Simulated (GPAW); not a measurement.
Runs of GPAW 26.7.0 on SbAs. It takes space group R3m (No. 160, trigonal). Conventional cell: a = 4.065 Å, b = 4.065 Å, c = 11.150 Å, α = 90.00°, β = 90.00°, γ = 120.00°. Sb (site symmetry 3m) has 3 As at 2.73 Å as nearest neighbours. As (site symmetry 3m) is surrounded by 3 Sb at 2.73 Å. The cell is a database's computed one.

```tsv
task	level	potentials or basis	spin	cell	optimizer	fmax	max steps	band path	band points	gap on the mesh (eV)	pressure (GPa)	relaxed volume (Å³/atom)	largest force (eV/Å)
relaxation of cell and atoms	BP86+D3(BJ)	PAW data sets generated in the run's folder for this functional, pw	off	relaxed	BFGS	0.05 eV/Å	60	-	-	none	0.0	23.73	0.01
relaxation of cell and atoms	PBEsol+D4	PAW data sets generated in the run's folder for this functional, pw	off	relaxed	LBFGS	0.02 eV/Å	40	-	-	none	0.0	(b)	0.01
band structure	vdW-DF-cx	GPAW PAW data sets (gpaw-data 1.2.1), pw	SOC, no magnetisation	as given	-	-	-	GLB1,BZGX,QFP1Z,LP	80	-	-	-	0.18
band structure	OLYP	PAW data sets generated in the run's folder for this functional, pw	SOC, no magnetisation	as given	-	-	-	GLB1,BZGX,QFP1Z,LP	60	-	0.9	-	0.04
band structure	RPBE	the program's PAW data sets (release 1.2.1) made for this functional, pw	SOC, no magnetisation	as given	-	-	-	GLB1,BZGX,QFP1Z,LP	60	-	2.3	-	(a)
```

Alike in all rows: k mesh 6 × 6 × 6; cutoff (eV) 600; smearing fermi-dirac 0.05 eV.

**Question.** Fill in the values left out.

**Answer.** (a) 0.14; (b) 24.29.

Caveats: spin-orbit coupling was added after a scalar SCF, so levels and gaps hold it while energy, forces, pressure and moments don't (some runs); this program's spin-orbit splittings come out too wide for heavy elements (some runs); the real-space grid changes only in steps as the cell moves (some runs); pairwise dispersion overbinds metals, which lowers pressure and volume (some runs); the PAW data sets were made with another functional, which shifts forces and pressure a little (some runs).

A k mesh can miss the band edges, and rows without SOC leave out spin-orbit coupling on As, Sb.

A gap of «none» marks a metal or a gap under the smearing width.

Runs at the PBE level aren't shown here.

Wall times with 2 atoms in the input: RPBE band structure, 49 s; OLYP band structure, 52 s; vdW-DF-cx band structure, 59 s; PBEsol+D4 cell relaxation, 2.8 min; BP86+D3(BJ) cell relaxation, 2.9 min. They ran on one thread of Arm Neoverse V1. This isn't a like-for-like benchmark. The hosts were shared with other jobs.
